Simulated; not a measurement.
A relaxation computed with an electronic-structure code, from input to last step.

```yaml
crystal:
  lattice:
    - [1.697017009, 0.9797732269, 6.9873356936]
    - [-1.697017009, 0.9797732269, 6.9873356936]
    - [0.0, -1.9595464539, 6.9873356936]
  atoms:
    - { symbol: Na, position: [0.8345706153, 0.8345706153, 0.8345706153] }
    - { symbol: V, position: [0.0018446344, 0.0018446344, 0.0018446344] }
    - { symbol: S, position: [0.6011565911, 0.6011565911, 0.6011565911] }
    - { symbol: S, position: [0.4024281593, 0.4024281593, 0.4024281593] }
basis:
  ecutwfc: 420
kpoints:
  mp_grid: { grid: [12, 12, 12] }
hamiltonian:
  xc: pbesol
scf:
  occupations: { method: gaussian, width: 0.1 }
output:
  forces: true
  stress: true
  eigenvalues: true
relax:
  adjacent_minimum: "off"
  f_tol: 0.01
  max_steps: 30
  cell: { stress_tol: 0.1, fix: [volume] }
```

```bash
dft run input.yaml --threads 1 --pin off --max-ram 2560MiB --backend cpu --events-out ev --progress --plain --runs-dir out
```

These are results of an electronic-structure code, DFT PBEsol, scalar-relativistic, plane waves, PAW, not measurements.

The volume is held at 1.06 times that of the relaxed cell.

Of 4 frames 3 are shown, positions in Å and forces in eV/Å; the SCF threshold varies from step to step. Steps run on the plane waves of an earlier cell, with a Pulay correction in the pressure. The basis is chosen afresh for the last frame, the zero of the energies, and at times for earlier ones too; energy and pressure step there, also at an unchanged geometry.

```xyz
4
Lattice="1.6970 0.9798 6.9873 -1.6970 0.9798 6.9873 0.0000 -1.9595 6.9873" Properties=species:S:1:pos:R:3:forces:R:3 pbc="T T T" step=1 free_energy_over_end_meV_per_atom=0.98 pressure_GPa=-4.35
Na    0.0000    0.0000   17.4943    0.0000    0.0000    0.0034
V     0.0000    0.0000    0.0387    0.0000    0.0000   -0.0067
S     0.0000    0.0000   12.6014    0.0000    0.0000    0.2246
S     0.0000    0.0000    8.4357    0.0000    0.0000   -0.2213
4
Lattice="1.6995 0.9812 6.9672 -1.6995 0.9812 6.9672 0.0000 -1.9624 6.9672" Properties=species:S:1:pos:R:3:forces:R:3 pbc="T T T" step=2 free_energy_over_end_meV_per_atom=0.05 pressure_GPa=-3.68
Na    0.0000    0.0000   17.4439    0.0000    0.0000   -0.0004
V     0.0000    0.0000    0.0383    0.0000    0.0000    0.0006
S     0.0000    0.0000   12.5827    0.0000    0.0000   -0.0174
S     0.0000    0.0000    8.3938    0.0000    0.0000    0.0172
4
Lattice="1.6975 0.9801 6.9834 -1.6975 0.9801 6.9834 0.0000 -1.9601 6.9834" Properties=species:S:1:pos:R:3:forces:R:3 pbc="T T T" step=4 free_energy_over_end_meV_per_atom=0.00 pressure_GPa=-3.73
Na    0.0000    0.0000   17.4845    0.0000    0.0000    0.0016
V     0.0000    0.0000    0.0384    0.0000    0.0000   -0.0014
S     0.0000    0.0000   12.6114    0.0000    0.0000    0.0017
S     0.0000    0.0000    8.4139    0.0000    0.0000   -0.0019
```

Time: 2 min on 1 thread of Arm Neoverse V1, on a shared host, peak memory 0.57 GiB.